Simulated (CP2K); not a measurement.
# Ag2Pt3 in CP2K: work function with PBE

Aim: the work function of Ag2Pt3 with PBE.

Everything below comes from runs of CP2K 2026.2. Logs are shortened: lines on timing, memory, paths and dates and some standing lists are left out, and cuts for length are marked.

### Step 1. The cell of the first run

The cell holds a slab with vacuum, 5 atoms: a = 2.783 Å, b = 2.783 Å, c = 24.590 Å, α = 90.00°, β = 90.00°, γ = 120.00°.

### Step 2. Work function, PBE (the (0 0 1) slab of AgPt, cut from the database cell, not relaxed)

Input file ag2pt3_workfunction.inp:

```
&GLOBAL
  PROJECT ag2pt3_workfunction
  RUN_TYPE ENERGY_FORCE
  PRINT_LEVEL LOW
&END GLOBAL
&FORCE_EVAL
  METHOD QS
  &DFT
    BASIS_SET_FILE_NAME BASIS_MOLOPT_UZH
    POTENTIAL_FILE_NAME POTENTIAL_UZH
    &MGRID
      CUTOFF 450
      REL_CUTOFF 60
      NGRIDS 5
    &END MGRID
    &QS
      METHOD GPW
      EPS_DEFAULT 1.0E-10
    &END QS
    &KPOINTS
      SCHEME MONKHORST-PACK 11 11 1
      GAMMA_CENTERED T
      SYMMETRY T
      SYMMETRY_BACKEND SPGLIB
    &END KPOINTS
    &SCF
      SCF_GUESS ATOMIC
      EPS_SCF 1.0E-6
      MAX_SCF 100
      ADDED_MOS 31
      CHOLESKY OFF
      EPS_EIGVAL 1.0E-7
      &DIAGONALIZATION ON
        ALGORITHM STANDARD
      &END DIAGONALIZATION
      &MIXING ON
        METHOD BROYDEN_MIXING
        ALPHA 0.2
        BETA 1.5
        NBUFFER 8
      &END MIXING
      &SMEAR ON
        METHOD FERMI_DIRAC
        ELECTRONIC_TEMPERATURE [K] 580.226
      &END SMEAR
    &END SCF
    &XC
      &XC_FUNCTIONAL PBE
      &END XC_FUNCTIONAL
    &END XC
    &PRINT
      &KPOINTS ON
      &END KPOINTS
      &MULLIKEN ON
      &END MULLIKEN
      &MO ON
        ENERGIES T
        OCCUPATION_NUMBERS T
        &EACH
          QS_SCF 0
        &END EACH
        ADD_LAST NUMERIC
      &END MO
      &LOWDIN ON
      &END LOWDIN
      &HIRSHFELD ON
        SHAPE_FUNCTION DENSITY
      &END HIRSHFELD
      &E_DENSITY_CUBE ON
        STRIDE 1
      &END E_DENSITY_CUBE
      &V_HARTREE_CUBE ON
        STRIDE 1
      &END V_HARTREE_CUBE
      &ELF_CUBE ON
        STRIDE 1
      &END ELF_CUBE
    &END PRINT
  &END DFT
  &SUBSYS
    &CELL
      A 2.7830468050 0.0000000000 0.0000000000
      B -1.3915234025 2.4101892331 0.0000000000
      C 0.0000000000 0.0000000000 24.5902133600
      PERIODIC XYZ
    &END CELL
    &COORD
      Pt  1.3915234025 0.8033964271 7.5000000000
      Ag  0.0000000000 0.0000000000 9.8975533400
      Pt  1.3915234025 0.8033964271 12.2951066800
      Ag  0.0000000000 0.0000000000 14.6926600200
      Pt  1.3915234025 0.8033964271 17.0902133600
    &END COORD
    &KIND Pt
      BASIS_SET TZVP-MOLOPT-PBE-GTH-q18
      POTENTIAL GTH-PBE-q18
    &END KIND
    &KIND Ag
      BASIS_SET TZVP-MOLOPT-PBE-GTH-q11
      POTENTIAL GTH-PBE-q11
    &END KIND
    &PRINT
      &ATOMIC_COORDINATES ON
      &END ATOMIC_COORDINATES
      &CELL ON
      &END CELL
      &SYMMETRY ON
      &END SYMMETRY
    &END PRINT
  &END SUBSYS
  &PRINT
    &FORCES ON
    &END FORCES
  &END PRINT
&END FORCE_EVAL
```

Potentials or basis: POTENTIAL_UZH Pt GTH-PBE-q18, Ag GTH-PBE-q11; TZVP-MOLOPT-PBE-GTH basis.

Started as:

```bash
$ OMP_NUM_THREADS=1 mpirun -n 2 cp2k.psmp -i ag2pt3_workfunction.inp -o ag2pt3_workfunction.out
```

ag2pt3_workfunction.out:

```text

 CP2K| version string:                                       CP2K version 2026.2
 CP2K| Input file name                                   ag2pt3_workfunction.inp

 GLOBAL| Force Environment number                                              1
 GLOBAL| Basis set file name                                    BASIS_MOLOPT_UZH
 GLOBAL| Potential file name                                       POTENTIAL_UZH
 GLOBAL| MM Potential file name                                     MM_POTENTIAL
 GLOBAL| Coordinate file name                                      __STD_INPUT__
 GLOBAL| Method name                                                        CP2K
 GLOBAL| Project name                                        ag2pt3_workfunction
 GLOBAL| Run type                                                   ENERGY_FORCE
 GLOBAL| FFT library                                                       FFTW3
 GLOBAL| Diagonalization library                                       ScaLAPACK
 GLOBAL| Cholesky decomposition library                                ScaLAPACK
 GLOBAL| DGEMM library                                                      BLAS
 GLOBAL| Direct generalized diagonalization requested                          F
 GLOBAL| Matrix multiplication library                                 ScaLAPACK
 GLOBAL| Global print level                                                  LOW
 GLOBAL| Total number of message passing processes                             2
 GLOBAL| Number of threads for this process                                    1
 GLOBAL| CPU model name                                                  UNKNOWN

 CELL| Volume [angstrom^3]:                                           164.943023
 CELL| Vector a [angstrom]:       2.783     0.000     0.000   |a| =     2.783047
 CELL| Vector b [angstrom]:      -1.392     2.410     0.000   |b| =     2.783047
 CELL| Vector c [angstrom]:       0.000     0.000    24.590   |c| =    24.590213
 CELL| Angle (b,c), alpha [degree]:                                    90.000000
 CELL| Angle (a,c), beta  [degree]:                                    90.000000
 CELL| Angle (a,b), gamma [degree]:                                   120.000000
 CELL| Numerically orthorhombic:                                              NO
 CELL| Periodicity                                                           XYZ

 CELL_REF| Volume [angstrom^3]:                                       164.943023
 CELL_REF| Vector a [angstrom     2.783     0.000     0.000   |a| =     2.783047
 CELL_REF| Vector b [angstrom    -1.392     2.410     0.000   |b| =     2.783047
 CELL_REF| Vector c [angstrom     0.000     0.000    24.590   |c| =    24.590213
 CELL_REF| Angle (b,c), alpha [degree]:                                90.000000
 CELL_REF| Angle (a,c), beta  [degree]:                                90.000000
 CELL_REF| Angle (a,b), gamma [degree]:                               120.000000
 CELL_REF| Numerically orthorhombic:                                          NO
 CELL_REF| Periodicity                                                       XYZ
[... 9 lines left out ...]
 TOTAL NUMBERS AND MAXIMUM NUMBERS

  Total number of            - Atomic kinds:                                   2
                             - Atoms:                                          5
                             - Shell sets:                                     5
                             - Shells:                                        53
                             - Primitive Cartesian functions:                 28
                             - Cartesian basis functions:                    203
                             - Spherical basis functions:                    173

  Maximum angular momentum of- Orbital basis functions:                        3
                             - Local part of the GTH pseudopotential:          2
                             - Non-local part of the GTH pseudopotential:      5

 MODULE QUICKSTEP: ATOMIC COORDINATES IN ANGSTROM

   Atom Kind Element         X             Y             Z       Z(eff)     Mass
      1    1 Pt   78      1.391523      0.803396      7.500000  18.0000 195.0840
      2    2 Ag   47      0.000000      0.000000      9.897553  11.0000 107.8682
      3    1 Pt   78      1.391523      0.803396     12.295107  18.0000 195.0840
      4    2 Ag   47      0.000000      0.000000     14.692660  11.0000 107.8682
      5    1 Pt   78      1.391523      0.803396     17.090213  18.0000 195.0840

 Crystal Symmetry Information
       International Symbol:                                               P-6m2
       Point Group Symbol:                                                  -6m2
       Schoenflies Symbol:                                                 D3h^1
       Number of Symmetry Operations:                                         12

[... 34 lines left out ...]
 BRILLOUIN| Wavefunction type                                            COMPLEX
 BRILLOUIN| List of Kpoints [2 Pi/Bohr]                                       16
 BRILLOUIN| Number           Weight            X              Y              Z
 BRILLOUIN|     1           0.04959       -0.45455       -0.45455        0.00000
 BRILLOUIN|     2           0.09917       -0.45455       -0.36364        0.00000
 BRILLOUIN|     3           0.04959       -0.45455       -0.27273        0.00000
 BRILLOUIN|     4           0.04959       -0.45455        0.00000        0.00000
 BRILLOUIN|     5           0.09917       -0.45455        0.09091        0.00000
 BRILLOUIN|     6           0.09917       -0.45455        0.18182        0.00000
[... 8 lines left out ...]
 BRILLOUIN|    15           0.04959       -0.09091        0.00000        0.00000
 BRILLOUIN|    16           0.00826        0.00000        0.00000        0.00000
 *******************************************************************************

 Extrapolation method: initial_guess

 Number of electrons:                                                         76
 Number of occupied orbitals:                                                 38
 Number of molecular orbitals:                                                69

 Number of orbital functions:                                                173
 Number of independent orbital functions:                                    173

 SCF WAVEFUNCTION OPTIMIZATION

  Step     Update method      Time    Convergence         Total energy    Change
  ------------------------------------------------------------------------------
     1 NoMix/Diag. 0.20E+00    2.6     0.39922279      -435.4247251426 -4.35E+02
     2 Broy./Diag. 0.20E+00    3.1     0.05554225      -439.7907258174 -4.37E+00
     3 Broy./Diag. 0.20E+00    3.1     0.14815849      -437.5335262921  2.26E+00
     4 Broy./Diag. 0.20E+00    3.1     0.05766696      -434.9906623368  2.54E+00
     5 Broy./Diag. 0.20E+00    3.1     0.01861192      -434.8067470010  1.84E-01
     6 Broy./Diag. 0.20E+00    3.1     0.00735718      -434.8577569517 -5.10E-02
     7 Broy./Diag. 0.20E+00    3.1     0.00251203      -434.9140696730 -5.63E-02
     8 Broy./Diag. 0.20E+00    3.1     0.00586651      -434.8876583451  2.64E-02
     9 Broy./Diag. 0.20E+00    3.1     0.00066178      -434.8526824627  3.50E-02
    10 Broy./Diag. 0.20E+00    3.1     0.00089565      -434.8534121888 -7.30E-04
    11 Broy./Diag. 0.20E+00    3.1     0.00079720      -434.8560313667 -2.62E-03
[... 13 lines left out ...]
    25 Broy./Diag. 0.20E+00    3.1     0.00001559      -434.8520003441  1.98E-05
    26 Broy./Diag. 0.20E+00    3.1     0.00001337      -434.8520403055 -4.00E-05
    27 Broy./Diag. 0.20E+00    3.1     0.00000351      -434.8520745356 -3.42E-05
    28 Broy./Diag. 0.20E+00    3.1     0.00000493      -434.8520930096 -1.85E-05
    29 Broy./Diag. 0.20E+00    3.1     0.00000339      -434.8520759979  1.70E-05
    30 Broy./Diag. 0.20E+00    3.1     0.00000272      -434.8520631993  1.28E-05
    31 Broy./Diag. 0.20E+00    3.1     0.00000158      -434.8520255681  3.76E-05
    32 Broy./Diag. 0.20E+00    3.1     0.00000259      -434.8520303109 -4.74E-06
    33 Broy./Diag. 0.20E+00    3.1     0.00000183      -434.8520537139 -2.34E-05
    34 Broy./Diag. 0.20E+00    3.1     0.00000052      -434.8520574927 -3.78E-06

  *** SCF run converged in    34 steps ***

  Electronic density on regular grids:        -75.9999999983        0.0000000017
  Core density on regular grids:               75.9999999936       -0.0000000064
  Total charge density on r-space grids:       -0.0000000047
  Total charge density g-space grids:          -0.0000000047

  Overlap energy of the core charge distribution:               0.00000001187917
  Self energy of the core charge distribution:               -667.35142285328004
  Core Hamiltonian energy:                                    162.11848579799084
  Hartree energy:                                             117.16361591338224
  Exchange-correlation energy:                                -46.78141499600927
  Electronic entropic energy:                                  -0.00132136720123
  Fermi energy:                                                 0.09869364688537

  Total energy:                                              -434.85205749267914
  Total energy (extrapolated to T->0):                       -434.85139680907849

 MO| EIGENVALUES AND OCCUPATION NUMBERS FOR K POINT 1
 MO|
 MO|  Index      Eigenvalue [a.u.]        Eigenvalue [eV]             Occupation
 MO|      1              -3.488886             -94.937407               2.000000
 MO|      2              -3.481078             -94.724960               2.000000
 MO|      3              -3.481078             -94.724956               2.000000
 MO|      4              -1.834019             -49.906193               2.000000
 MO|      5              -1.829334             -49.778719               2.000000
 MO|      6              -1.829334             -49.778709               2.000000
[... 586 lines left out ...]
 MO|     68               1.017419              27.685381               0.000000
 MO|     69               1.033811              28.131436               0.000000
 MO| Sum:                                                              76.476155
 MO| E(Fermi):            0.098694 a.u.          2.685591 eV

 The electron density is written in Cube    file format to the file:

 ag2pt3_workfunction-ELECTRON_DENSITY-1_0.cube

 !-----------------------------------------------------------------------------!
                     Mulliken Population Analysis

 #  Atom  Element  Kind  Atomic population                           Net charge
       1     Pt       1         18.119846                             -0.119846
       2     Ag       2         10.775508                              0.224492
       3     Pt       1         18.209292                             -0.209292
       4     Ag       2         10.775508                              0.224492
       5     Pt       1         18.119847                             -0.119847
 # Total charge                             76.000000                 -0.000000

 !-----------------------------------------------------------------------------!

 !-----------------------------------------------------------------------------!
                           Hirshfeld Charges

  #Atom  Element  Kind  Ref Charge     Population                    Net charge
      1       Pt     1      18.000         18.035                        -0.035
      2       Ag     2      11.000         10.945                         0.055
      3       Pt     1      18.000         18.041                        -0.041
      4       Ag     2      11.000         10.945                         0.055
      5       Pt     1      18.000         18.035                        -0.035

  Total Charge                                                           -0.000
 !-----------------------------------------------------------------------------!

 LOWDIN POPULATION ANALYSIS

 #  Atom  Element  Kind  Atomic population                           Net charge
       1     Pt       1         17.669090                              0.330910
       2     Ag       2         11.578670                             -0.578670
       3     Pt       1         17.504481                              0.495519
       4     Ag       2         11.578670                             -0.578670
       5     Pt       1         17.669090                              0.330910
 # Total charge                             76.000000                 -0.000000

               ----- ELF is computed on the real space grid -----

 ELF is written in Cube    file format to the file:

 ag2pt3_workfunction-ELF_S1-1_0.cube

 ENERGY| Total FORCE_EVAL ( QS ) energy [hartree]           -434.852052983363421

 FORCES| Atomic forces [hartree/bohr]
 FORCES|   Atom     x               y               z               |f|
 FORCES|      1  7.27733117E-10 -2.28502363E-09 -3.91460310E-04   3.91460310E-04
 FORCES|      2 -1.43234943E-09  3.28770400E-09 -2.02650189E-03   2.02650189E-03
 FORCES|      3  1.55115994E-09 -4.22049156E-09 -4.32613422E-08   4.34943947E-08
 FORCES|      4 -1.49086871E-09  4.77883858E-09  2.02649966E-03   2.02649966E-03
 FORCES|      5  8.08243126E-10 -1.68180062E-09  3.91505770E-04   3.91505770E-04
 FORCES| Sum     1.63918040E-10 -1.20773221E-10 -3.53086453E-11
 FORCES| Total atomic force                                       2.06644610E-10
```

Wall time 2.1 min (2 MPI ranks of Arm Neoverse V2, shared host).

Results:

* Free energy: -11832.9261 eV
* Largest force: 0.104 eV/Å
* Band gap on the k mesh: none (metal or under the smearing width)
* Mulliken charges: Pt -0.12, -0.21; Ag +0.22 e
* Hirshfeld charges: Pt -0.04; Ag +0.06 e
* Work function: 5.89 eV
* Work function of the upper face: 5.89 eV
* Work function of the lower face: 5.89 eV

Forces in eV/Å, atoms in the order of the input:
```
Pt   0.000  0.000 -0.020
Ag   0.000  0.000 -0.104
Pt   0.000  0.000  0.000
Ag   0.000  0.000  0.104
Pt   0.000  0.000  0.020
```

Caveat: Mulliken charges move with the basis; the basis of atomic orbitals isn't converged, which shifts pressures, moduli and gaps. The run has no spin-orbit coupling, so splittings on Pt are missing.
